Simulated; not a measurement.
## Strain and the gap of YHSe (P-6m2)

YHSe (P-6m2) from a database structure, relaxed with r2SCAN in a PAW code. Space group P-6m2 (No. 187), hexagonal; conventional cell a = 3.839 Å, c = 3.919 Å, 16.67 Å³ an atom. Around Y lie 3 H at 2.22 Å and 6 Se at 2.96 Å; around H lie 3 Y at 2.22 Å and 6 Se at 2.96 Å; around Se lie 6 Y at 2.96 Å and 6 H at 2.96 Å.

The axes x, y and z are those of this cell:
```
CELL_PARAMETERS angstrom
3.83893 0.00000 0.00000
-1.91947 3.32461 0.00000
0.00000 0.00000 3.91875
ATOMIC_POSITIONS crystal
Y 0.00000 0.00000 0.00000
H 0.33333 0.66667 0.00000
Se 0.66667 0.33333 0.50000
```

Unstrained: The PBE gap is indirect, 1.560 eV (A to Γ), below the direct gap of 1.924 eV at A. r2SCAN gives an indirect gap of 2.070 eV, from A to Γ; the least direct gap is 2.346 eV at A. The HSE06 gap is indirect, 2.308 eV (A to Γ), below the direct gap of 2.737 eV at A. Meshes: PBE 12×12×6, r2SCAN 12×12×6, HSE06 6×6×4. Strains are changes of length per length, and xy shears are angles. After each strain the atoms were relaxed again with r2SCAN within the symmetry that the strain leaves, so tilts or polar shifts that break it weren't tested; points keep the names that they have in the unstrained zone. (Simulation; spin polarisation is off.)

Changes of the least gap in eV (an overlap counts as a negative gap):

| strain | volume change (%) | space group | PBE | r2SCAN | HSE06 | energy rise, r2SCAN (meV/atom) |
| --- | --- | --- | --- | --- | --- | --- |
| xy shear, engineering strain (angle) +3.06 % | 0.0 | Pm | -0.001 | 0.000 | -0.001 | 3.1 |
| uniaxial +3.36 % along x | +3.4 | Amm2 | -0.171 | -0.182 | -0.175 | 9.7 |

Xy shear, engineering strain (angle) +3.06 %. HSE06: the gap goes from 2.308 to 2.307 eV (-0.001 eV). Stress change with r2SCAN, compression positive: xx +0.09, yy +0.10, zz +0.04, xy -1.96 GPa.

Uniaxial +3.36 % along x, other directions held. HSE06: the gap goes from 2.308 to 2.133 eV (-0.175 eV). Stress change with r2SCAN, compression positive: xx -5.36, yy -1.57, zz -1.00 GPa.

The runs are scalar-relativistic, without spin-orbit coupling.

The meshes of the hybrids are coarse, so their gaps aren't converged to the digits shown.

Run times: 12 timed runs behind this (inputs of 3 atoms) took 8.4 to 99 s of wall time each (median 24 s), on 2 to 4 threads of Arm Neoverse N1. Among them: PBE band structure, 9.2 s on 2 threads; PBE single point (2 runs), 8.4 to 14 s each on 4 threads; PBE relaxation, 19 s on 2 threads; r2SCAN single point (3 runs), 18 to 28 s each on 2 to 4 threads; r2SCAN relaxation, 46 s on 2 threads; HSE06 single point (3 runs), 74 to 99 s each on 2 to 4 threads. The times give a sense of scale, and aren't a controlled comparison. The hosts were shared, so the times are rough. The program was a development build.
